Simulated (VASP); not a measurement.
# As: layer in an electric field

As, sheet, 8 atoms in the cell. PBE; PAW potentials As (PBE set).

Vacuum (Å): 24; k-point spacing in the plane (1/Å): 0.16; Starting cell: layer relaxed first with the same functional; Layers: 2; Field step (eV/Å): 0.05.

## Input

INCAR.step1:
```
PREC = Accurate
ENCUT = 380
EDIFF = 1E-8
ISMEAR = 0
SIGMA = 0.02
LREAL = False
LASPH = True
ALGO = Normal
NELM = 150
LWAVE = False
LCHARG = False
GGA = PE
KPAR = 4
LDIPOL = True
IDIPOL = 3
DIPOL = 0.5 0.5 0.5
AMIN = 0.01
EFIELD = -0.05
```

INCAR.step2, as INCAR.step1 but for:
```
- EFIELD = -0.05
```

INCAR.step3 changes the same tag again: EFIELD = 0.05.

KPOINTS:
```
Automatic mesh
0
Gamma
  9 11 1
  0 0 0
```

POSCAR:
```
As
1.0
    4.7342579020      0.0000000000      0.0000000000
    0.0000000000      3.6936359961      0.0000000000
    0.0000000000      0.0000000000     31.8242984033
As
8
Direct
    0.0000000000      0.0000000000      0.3770703708
    0.1406149159      0.0000000000      0.4526195116
    0.5000000000      0.5000000000      0.4526195116
    0.6406149159      0.5000000000      0.3770703708
    0.5000000000      0.0000000000      0.5473804884
    0.6406149159      0.0000000000      0.6229296292
    1.0000000000      0.5000000000      0.6229296292
    1.1406149159      0.5000000000      0.5473804884
```

Commands (each step's output is kept before the next begins):
```
cat potpaw_PBE.64/As/POTCAR > POTCAR
cp INCAR.step1 INCAR
mpirun -np 4 vasp_std > vasp.out
rm WAVECAR CHG
cp INCAR.step2 INCAR
mpirun -np 4 vasp_std > vasp.out
rm WAVECAR CHG
cp INCAR.step3 INCAR
mpirun -np 4 vasp_std > vasp.out
```

## Result

- Polarisability along the normal (Å³ per cell): 14.03
- 4 pi alpha over area (Å): 10.08

Field series:

| EFIELD (eV/Å) | dipole along z (e Å, as printed) | gap on the mesh (eV) |
|---|---|---|
| -0.050 | -0.0487 | 0.160 |
| 0.000 | 0.0000 | 0.160 |
| 0.050 | 0.0487 | 0.160 |

Limits: The ions are held, so this is the electronic part of the response; the two layers are stacked at a typed spacing and shift, which needn't be a natural stacking, and only the single layer was relaxed.

VASP 6.6.1 took 816 s on 4 cores (Intel Xeon Platinum 8259CL @ 2.50GHz (Skylake/Cascade Lake)), a shared host.
